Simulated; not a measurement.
Runs of the program on Mg3Si. It takes space group Pmm2 (No. 25, orthorhombic). Conventional cell: a = 3.127 Å, b = 4.935 Å, c = 5.196 Å, α = 90.00°, β = 90.00°, γ = 90.00°. Around Si (site symmetry mm2) lie 10 Mg at 2.98 to 3.05 Å and 2 Si at 3.13 Å. Mg (site symmetry mm2) is surrounded by 10 Mg at 2.97 to 3.13 Å and 2 Si at 2.98 Å. Mg (site symmetry mm2) has 8 Mg at 2.97 to 3.13 Å and 4 Si at 3.04 Å as nearest neighbours. Mg (site symmetry mm2) has 4 Si at 3.02 to 3.05 Å and 8 Mg at 3.04 to 3.13 Å as nearest neighbours. The cell comes from a database or a generator and needn't be the stable form of this composition.

```tsv
task	level	cutoff (eV)	basis error allowed	pressure (GPa)	largest force (eV/Å)
band structure	PBEsol	117	0.002 eV/atom	-1.2	0.03
band structure	LDA	118	0.002 eV/atom	-2.7	0.04
single point	PBEsol	131	0.001 eV/atom	-1.2	0.03
band structure	PBE	117	0.002 eV/atom	(a)	0.03
```

Alike in all rows: potentials or basis all-electron LAPW, scalar-relativistic; no spin polarisation; cell as given; k mesh 9 × 6 × 5; smearing fermi-dirac 0.05 eV.

Problem. Fill in the values left out.

Solution. (a) -0.1.

Not every run made on this cell is shown here.

Wall-clock times with 4 atoms in the input: PBEsol band structure, 9.4 s; PBE band structure, 9.5 s; LDA band structure, 10 s; PBEsol single point, 12 s. They ran on 2 threads of Arm Neoverse V2 or Intel Xeon Platinum 8488C (Sapphire Rapids). Each time covers all that its run computed. The hosts were shared with other jobs. The program was a development build.
